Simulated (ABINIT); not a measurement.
Crystal: DyN.

```xyz
2
Lattice="0.0000 2.4525 2.4525 2.4525 0.0000 2.4525 2.4525 2.4525 0.0000" Properties=species:S:1:pos:R:3 pbc="T T T"
Dy    0.0000    0.0000    0.0000
N     2.4525    2.4525    2.4525
```

Base run:

| Item | Value |
| --- | --- |
| Program | ABINIT 10.8.3 (patched build) |
| Functional | PBEsol |
| Potentials or basis | JTH PAW PBE v2.0 |
| Cutoff | 707 eV |
| k mesh | 7 × 7 × 7 |
| Occupations | fermi-dirac, width 0.05 eV |
| Spin | collinear spin, ferromagnetic start |
| Starting moments | [5.0, 0.0] μB |

Its results: band gap on the k mesh none (metal or under the smearing width); pressure -5.1 GPa; net moment 5.03 μB per cell; site moments Dy +4.94; N +0.04 μB.

Q: The run is repeated on the same cell with these changes: functional from PBEsol to PBE. What comes out?

A: Band gap on the k mesh none (metal or under the smearing width); pressure 1.3 GPa; net moment 5.03 μB per cell; site moments Dy +4.93; N +0.04 μB.

PBE binds less tightly than PBEsol, so the same cell stands under more pressure.

Caveats: the magnetic or orbital state may not be the lowest; spin-orbit coupling is left out, which moves the levels of the heavy elements; without U or exact exchange the f levels are misplaced, which can shift volumes; the PAW data sets were made with another functional, which shifts forces and pressure a little (some runs).

Wall-clock times with 2 atoms in the input: PBE single point, 1.9 min; PBEsol single point, 2.7 min. They ran on one thread of Arm Neoverse V1. Launch command: `abinit run.abi > log 2>&1`. The times give a sense of scale, and aren't a controlled comparison. The hosts were shared with other jobs.
